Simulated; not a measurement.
The cell is COD entry 9008745, as deposited and not checked against the literature; nothing was relaxed.

Below is the log of a run of the program.

```
Th: projections on atomic orbitals take those of the free atom 1s2 2s2 2p6 3s2 3p6 3d10 4s2 4p6 4d10 4f14 5s2 5p6 5d10 5f0 6s2 6p6 6d2 7s2, of charge +0.00 (hamiltonian.pseudopotentials.projection_atoms)
Sb: projections on atomic orbitals take those of the free atom 1s2 2s2 2p6 3s2 3p6 3d10 4s2 4p6 4d10 5s2 5p3, of charge +0.00 (hamiltonian.pseudopotentials.projection_atoms)
LAPW: plane waves up to 7.123 Å⁻¹, error target 5.0e-4 eV per atom; small_component_spin mean_spin; Sb in spheres of 1.600 Å, 23 of its electrons in bands, Dirac shells []; Th in spheres of 1.559 Å, 30 of its electrons in bands, Dirac shells []
Engine: dft
Pseudopotentials: kind: all_electron
Pseudopotential: Th, LAPW, valence charge 30, Koelling and Harmon's equation, gaussian nucleus
Pseudopotential: Sb, LAPW, valence charge 23, Koelling and Harmon's equation, gaussian nucleus
Functional definition: PBE
  parameter kappa = 0.804
  parameter beta = 0.06672455060314922
  exchange = pbe_x(kappa = kappa, mu = beta*pi^2/3)
  correlation = pbe_c(beta = beta)
Crystal: 2 atoms, lattice volume = 63.049 Å³
Basis set: ecut = 193.31399990980913 eV, 387 PW (Γ), exchange–correlation at level 2
Bands: 32, of which v1, the nominal top of the filled ones, is band 27 counted from 1 (26 counted from 0)
Symmetry: 48 space group operations
Space group: Fm-3m (ITA 225), of the structure as read, at distance tolerance 4.0e-5 Å
k-points: 47 of 1000
Non-local potential: Th, projectors of the file, none
Non-local potential: Sb, projectors of the file, none
Initial density: superposition of atomic densities (chi_scale 0.1, normalization cell, long waves kept (reshape's long-wave potential 0.00 eV rms))
Initial wavefunctions: plane waves of lowest kinetic energy (no species holds an atomic orbital)
Functional: x = pbe(κ = 0.804, μ = 0.2195149727645171), c = pbe(β = 0.06672455060314922)
iter 1 solved again at ethr=4.57e-4 eV; its pass at ethr=1.00e-1 eV (dr2=2.42e-1 eV) is discarded
SCF iter   1: F=—  HF=-895672.835769 eV  |F-HF|=—  |Δ(HF+E_count)|=         —  Δρ=1.40e-2  dr2=2.42e-1  ethr=4.57e-4  ⟨swp⟩=2.7  Hψ=9891  notcnv=0
preconditioner: auto → Kerker (q_TF=auto, 2.650 Å⁻¹)  [metal: Δε(μ)=0.017 eV  Ē_g=5.278 eV  σ=0.050 eV  W_gap=0.08  n_scr=14 (ndim 8)  ℏωp=14.0 eV  f_vac=0.000  D(μ)=1.69/eV (n_scr^D=14)]
SCF iter   2: F=—  HF=-895672.833190 eV  |F-HF|=—  |Δ(HF+E_count)|=   2.58e-3  Δρ=1.26e-2  dr2=2.38e-1  ethr=4.57e-4  ⟨swp⟩=2.1  Hψ=4893  notcnv=0  defer=1
SCF iter   3: F=—  HF=-895672.802074 eV  |F-HF|=—  |Δ(HF+E_count)|=   3.11e-2  Δρ=7.23e-3  dr2=8.39e-2  ethr=4.49e-4  ⟨swp⟩=2.0  Hψ=4837  notcnv=0
iter 4 solved again at ethr=1.32e-5 eV; its pass at ethr=1.58e-4 eV (dr2=6.98e-3 eV) is discarded
SCF iter   4: F=—  HF=-895672.795094 eV  |F-HF|=—  |Δ(HF+E_count)|=   6.98e-3  Δρ=2.12e-3  dr2=6.98e-3  ethr=1.32e-5  ⟨swp⟩=2.0  Hψ=7661  notcnv=0
SCF iter   5: F=—  HF=-895672.796732 eV  |F-HF|=—  |Δ(HF+E_count)|=         —  Δρ=6.41e-4  dr2=6.47e-4  ethr=1.32e-5  ⟨swp⟩=2.0  Hψ=4656  notcnv=0
the basis was enlarged: its passes take 177.1 KiB over the memory plan, 1 of 1 planned eigensolver slots
SCF iter   6: F=—  HF=-895672.795915 eV  |F-HF|=—  |Δ(HF+E_count)|=   8.16e-4  Δρ=4.07e-4  dr2=1.45e-4  ethr=1.22e-6  ⟨swp⟩=2.0  Hψ=4656  notcnv=0
SCF iter   7: F=—  HF=-895672.795939 eV  |F-HF|=—  |Δ(HF+E_count)|=   2.37e-5  Δρ=1.01e-4  dr2=7.50e-6  ethr=2.74e-7  ⟨swp⟩=2.7  Hψ=4687  notcnv=0
SCF iter   8: F=—  HF=-895672.795927 eV  |F-HF|=—  |Δ(HF+E_count)|=   1.21e-5  Δρ=2.91e-5  dr2=5.62e-7  ethr=1.41e-8  ⟨swp⟩=2.7  Hψ=4709  notcnv=0
SCF iter   9: F=-895672.795927 eV  HF=-895672.795927 eV  |F-HF|=5.74e-8  |Δ(HF+E_count)|=   1.35e-7  Δρ=9.82e-6  dr2=3.59e-8  ethr=1.06e-9  ⟨swp⟩=3.0  Hψ=4745  notcnv=0
SCF 1 converged in 9 iterations: F = -895672.795927 eV  dr2 = 3.59e-8
NSCF: frozen V_eff on 57 k-points
SCF converged after 9 iterations
Free energy (F): -895672.795927 eV
Harris-Foulkes:  -895672.795927 eV  (|F-HF|=5.74e-8)
Internal energy: -895672.782628 eV  (E = F + TS)
E sigma→0 (E₀):  -895672.789278 eV
Entropy (-TS):   -0.013299 eV (-6.649 meV/atom)
Fermi energy:    17.035229 eV
--- Per-component energies (eV) ---
  E_band       = -2981.546337
  E_kinetic    = 1044760.442451
  E_xc         = -17083.271706
  E_electrostatic = -1923349.953372  (all electrons and nuclei)
  E_smearing   = -0.013299  (= −TS)
  E_closure    = 0.000000  (closes the sum)
  E_atoms      = -895659.647124  (free atoms, spherical and without spin; not in F)
  Σ components = -895672.795927   (vs F -895672.795927, Δ=0.00e0)
  Basis errors (estimates in eV, not in F): energy 2.5e-4 per atom: plane waves 2.4e-4 (1.3e-4 summed), levels above the bands 2.7e-18, relativity 1.1e-8, radial functions 1.4e-5, core shells 2.4e-7; eigenvalues (radial functions only) 5.5e-7; not estimated: angular momenta, meshes, grids; target (lapw.basis_error) 5.0e-4; muffin-tin radii Sb 1.600 Å, Th 1.559 Å
--- Forces (eV/Å), atoms counted from 1 ---
  atom   1  Th     0.00000000    -0.00000000     0.00000000
  atom   2  Sb     0.00000000    -0.00000000     0.00000000
  max |Σ_I F_I| component: 5.32e-30 eV/Å
--- Stress (GPa, compression-positive) ---
        2.116813       0.000000       0.000000
        0.000000       2.116813       0.000000
        0.000000       0.000000       2.116813
  P = ⅓ Tr σ = 2.1168 GPa (21.168 kbar)
--- Band table (eV; the first three rows and the last of 47) ---
  k-point 0: bands = ["-259.2838", "-167.0734", "-167.0734", "-167.0734", "-126.7734", "-79.7454", "-79.7454", "-79.7454", "-67.6747", "-67.6747", "-67.6747", "-67.6674", "-67.6674", "-23.1559", "-11.6162", "-11.6162", "-11.5707", "-11.5707", "-11.5707", "-0.9755", "-0.9755", "-0.9755", "6.5623", "15.8363", "15.8363", "15.8363", "17.0146", "17.0146", "17.0146", "17.9334", "17.9334", "17.9405"]
  k-point 1: bands = ["-259.2838", "-167.0734", "-167.0734", "-167.0734", "-126.7734", "-79.7454", "-79.7454", "-79.7454", "-67.6747", "-67.6747", "-67.6747", "-67.6674", "-67.6674", "-23.1546", "-11.6167", "-11.6167", "-11.5706", "-11.5705", "-11.5705", "-1.0269", "-0.9757", "-0.9757", "6.7134", "15.2804", "15.5163", "15.5163", "17.0037", "17.1412", "17.1412", "18.1480", "18.1480", "18.1638"]
  k-point 2: bands = ["-259.2838", "-167.0734", "-167.0734", "-167.0734", "-126.7734", "-79.7454", "-79.7454", "-79.7454", "-67.6747", "-67.6747", "-67.6747", "-67.6674", "-67.6674", "-23.1512", "-11.6180", "-11.6180", "-11.5705", "-11.5699", "-11.5699", "-1.1557", "-0.9762", "-0.9762", "7.1267", "14.2324", "14.9363", "14.9363", "17.0086", "17.4378", "17.4378", "18.4491", "18.4491", "18.5100"]
  k-point 46: bands = ["-259.2838", "-167.0734", "-167.0734", "-167.0734", "-126.7734", "-79.7454", "-79.7454", "-79.7454", "-67.6747", "-67.6747", "-67.6746", "-67.6674", "-67.6674", "-23.1392", "-11.6180", "-11.6107", "-11.5701", "-11.5682", "-11.5660", "-1.2609", "-1.1945", "-1.1308", "7.7238", "13.8677", "14.5695", "14.6165", "17.1184", "17.8729", "18.4661", "18.5164", "18.6176", "18.8201"]
--- Löwdin populations: 2 sites ---
  site symbol       q [e]
     0     Th     89.8412
     1     Sb     51.1123
  spilling = 0.000330 (of n_electrons = 141.000000)
```

The cell and starting positions:

```
CELL_PARAMETERS angstrom
0.00000 3.15900 3.15900
3.15900 0.00000 3.15900
3.15900 3.15900 0.00000
ATOMIC_POSITIONS crystal
Th 0.00000 0.00000 0.00000
Sb 0.50000 0.50000 0.50000
```

Parts of the input that the log doesn't repeat:

```yaml
  band_path:
    path:
      - [0.0, 0.0, 0.0]
      - [0.5, 0.0, 0.5]
      - [0.625, 0.25, 0.625]
      - [0.375, 0.375, 0.75]
      - [0.0, 0.0, 0.0]
      - [0.5, 0.5, 0.5]
      - [0.5, 0.25, 0.75]
      - [0.5, 0.0, 0.5]
    npoints: 8
output:
  forces: true
  stress: true
  eigenvalues: true
  fatbands: true
  populations: true
  dos: { projected: true, de: 0.2, e_range: [-14, 8] }
```

(1) Write the input that produced this log.

Results:

(1) 
```yaml
crystal:
  lattice:
    - [0.0, 3.159, 3.159]
    - [3.159, 0.0, 3.159]
    - [3.159, 3.159, 0.0]
  atoms:
    - { symbol: Th, position: [0.0, 0.0, 0.0] }
    - { symbol: Sb, position: [0.5, 0.5, 0.5] }
kpoints:
  mp_grid: { grid: [10, 10, 10] }
  band_path:
    path:
      - [0.0, 0.0, 0.0]
      - [0.5, 0.0, 0.5]
      - [0.625, 0.25, 0.625]
      - [0.375, 0.375, 0.75]
      - [0.0, 0.0, 0.0]
      - [0.5, 0.5, 0.5]
      - [0.5, 0.25, 0.75]
      - [0.5, 0.0, 0.5]
    npoints: 8
scf:
  occupations: { method: fermi_dirac, width: 0.05 }
hamiltonian:
  xc: pbe
  pseudopotentials: { kind: all_electron, lapw: { basis_error: 0.0005 } }
output:
  forces: true
  stress: true
  eigenvalues: true
  fatbands: true
  populations: true
  dos: { projected: true, de: 0.2, e_range: [-14, 8] }
```
This is the input that was run; digits and keys that the log doesn't show could differ in an equivalent one.

Run time: the run behind this (2 atoms in its input) took 26 s of wall time on one thread (processor not recorded). The program was a development build.
